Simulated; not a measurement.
## Li₂S: from supercell energies to defect levels (B interstitial)

Theory: DFT PBEsol, scalar-relativistic, plane waves, PAW. Settings: 420 eV cutoff, 2×2×2 k-mesh, shifted by half a step, Gaussian smearing of 0.01 eV, collinear spin in charge 0, +2 alone.

Host crystal, relaxed:

```cif
data_structure
_symmetry_space_group_name_H-M 'P 1'
_symmetry_Int_Tables_number 1
_cell_length_a 3.9986
_cell_length_b 3.9986
_cell_length_c 3.9986
_cell_angle_alpha 60.000
_cell_angle_beta 60.000
_cell_angle_gamma 60.000
_cell_volume 45.21
loop_
_atom_site_label
_atom_site_type_symbol
_atom_site_fract_x
_atom_site_fract_y
_atom_site_fract_z
_atom_site_occupancy
Li1 Li 0.75000 0.75000 0.75000 1
Li2 Li 0.25000 0.25000 0.25000 1
S1 S 0.00000 0.00000 0.00000 1
```

The B interstitial was set at (0.500, 0.500, 0.500) of the host cell, in a supercell of 48 sites (723 Å³), relaxed at fixed cell in each charge q. In charge +3 some atom moved by up to 1.0 Å, so the relaxed defect can differ in kind from the start: near the site, 8 Li at 2.45 Å became 2 S at 1.80 Å (charge +3). The host's Kohn–Sham gap is 3.20 eV and its static dielectric constant 7.5 (mean). For each charge: the supercell's free energy over the neutral one with q electrons exchanged at the valence band top, F(q) − F(0) + qE_v; the image-charge term; and the term that aligns the potential far from the defect with the host's.

```
 q F(q) − F(0) + qE_v (eV) image charge (eV) alignment (eV)
+3                   -5.497              2.796          -0.169
+2                   -3.458              1.243           0.064
+1                   -2.767              0.311           0.092
 0                    0.000              0.000           0.000
```

Problem. Add the terms and find the levels between neighbouring charges, ε(q/q′) = [A(q′) − A(q)]/(q − q′), with and without the two corrections.

Solution. A(q): -2.869 eV for +3, -2.151 eV for +2, -2.364 eV for +1, 0.000 eV for 0.
```csv
level,corrected (eV over E_v),uncorrected (eV)
(+3/+2),0.72,2.04
(+2/+1),-0.21,0.69
(+1/0),2.36,2.77
```

As a check, a point charge in a simple cubic cell of this volume has q²αe²/(2εL) = 0.305 q² eV (e² = 14.40 eV Å, α = 2.837, L = 8.98 Å); the shape of the real cell can change it somewhat. The term grows as q², so it pushes donor levels down and acceptor levels up. The program doubts the alignment for q = +3, +2, so levels beside it are uncertain by about that term.

Problem. Which of these charges is lowest with the Fermi level at the valence band top, at mid-gap and at the conduction band bottom?

Solution. The line A(q) + qE_F that lies lowest gives the charge: +3 at E_F = 0.00 eV, +1 at E_F = 1.60 eV, 0 at E_F = 3.20 eV. The level (+3/+2) lies above (+2/+1), so charge +2 is never the lowest: a negative-U pattern, with a direct (+3/+1) level at 0.25 eV. (+2/+1) falls outside this Kohn–Sham gap, so the change of charge isn't reached within it; the real gap is usually wider and may hold a localised level, while a level that comes from a carrier in the host's bands only marks the band edge and moves with it. Charges beyond those computed could lie lower near the band edges.

Problem. The neutral defect forms at 5.80 eV with atoms taken from and returned to the elements. What are the formation energies at those three Fermi levels, and what share of sites would hold the defect at 1200 K with E_F at mid-gap, if the host still stood at that temperature?

Solution. E_f = E_f(0) + A(q) + qE_F = 2.93, 5.04, 5.80 eV. In the dilute limit the share is exp(−E_f/k_BT) = exp(−5.035/0.1034) = 7.1×10⁻²², leaving out degeneracy and vibrational entropy. This is the B-rich limit; a poorer supply of B, or a competing compound of it, raises E_f. The small cell and the narrow Kohn–Sham gap leave errors of tenths of an eV or more, which change the share by orders of magnitude.

Time and hardware: 8 of the runs behind this needed 0.59 s to 2.1 min of wall time each (median 17 s), on 1 to 8 threads of Arm Neoverse V2 (where recorded). Of these: PBEsol single point (48 atoms), 4.5 s on 4 threads; PBEsol relaxation (4 runs, 49 atoms), 30 s to 2.1 min each on 4 threads. Launch command of the longest: `dft run input.yaml --threads 4 --pin off --max-ram 6144MiB --backend cpu --events-out ev --progress --plain --runs-dir out`. Each time covers all that its run computed. Some machines were shared, so the times are rough. The program was a development build.
